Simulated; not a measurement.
SiO2:

```
Si O
1.0
     4.91656    0.00000    0.00000
    -2.45828    4.25786    0.00000
     0.00000    0.00000    5.43163
Si O
3 6
Direct
  0.46880 0.00000 0.66667
  0.53120 0.53120 0.00000
  0.00000 0.46880 0.33333
  0.73144 0.14454 0.45218
  0.85546 0.58690 0.11885
  0.41310 0.26856 0.78551
  0.26856 0.41310 0.21449
  0.58690 0.85546 0.88115
  0.14454 0.73144 0.54782
```

The cell comes from a database or a generator and needn't be the stable form of this composition.

Base run:

* Program: an electronic-structure code
* Functional: PBE
* Potentials or basis: built-in PAW
* Cutoff: 250 eV
* Density cutoff: 1000 eV
* k mesh: 6 × 6 × 5
* Occupations: fermi-dirac, width 0.05 eV
* Spin: no spin polarisation

Its results: band gap on the k mesh 5.74 eV, indirect (least direct gap 6.04 eV); pressure 8.3 GPa; largest force 0.516 eV/Å.

**Question.** After a change of settings the same cell gave: band gap on the k mesh 5.71 eV, indirect (least direct gap 6.02 eV); pressure -1.9 GPa; largest force 0.057 eV/Å. Which change was it?
A. functional from PBE to LDA; cutoff from 250 eV to 420 eV (not typed: the program's choice for these potentials)
B. cutoff from 250 eV to 420 eV (not typed: the program's choice for these potentials); k mesh from 6 × 6 × 5 to 3 × 3 × 2
C. functional from PBE to r2SCAN; cutoff from 250 eV to 500 eV (not typed: the program's choice for these potentials)

**Answer.** A.

LDA binds more tightly than PBE, so the same cell stands under less pressure.

Caveats: odd divisions of the mesh miss points on the zone boundary, where band edges often lie, so the gap on the mesh can be too wide (some runs); the pressure holds a Pulay correction of +72.4 GPa for the finite cutoff (some runs); the cutoff lies under the one recommended for these potentials (some runs); the PAW data sets come from PBE, with cores solved anew for the run's functional, which leaves a small shift of forces and pressure (some runs).

Wall times with 9 atoms in the input: PBE single point (2 runs), 0.75 to 1.4 s each; LDA band structure, 18 s; r2SCAN band structure, 23 s. They ran on 4 threads of Arm Neoverse V1. Launch command: `dft run input.yaml --threads 4 --pin off --max-ram 11264MiB --backend cpu --events-out ev --progress --plain --runs-dir out`. The times give a sense of scale, and aren't a controlled comparison. The hosts were shared, and the program was a development build.
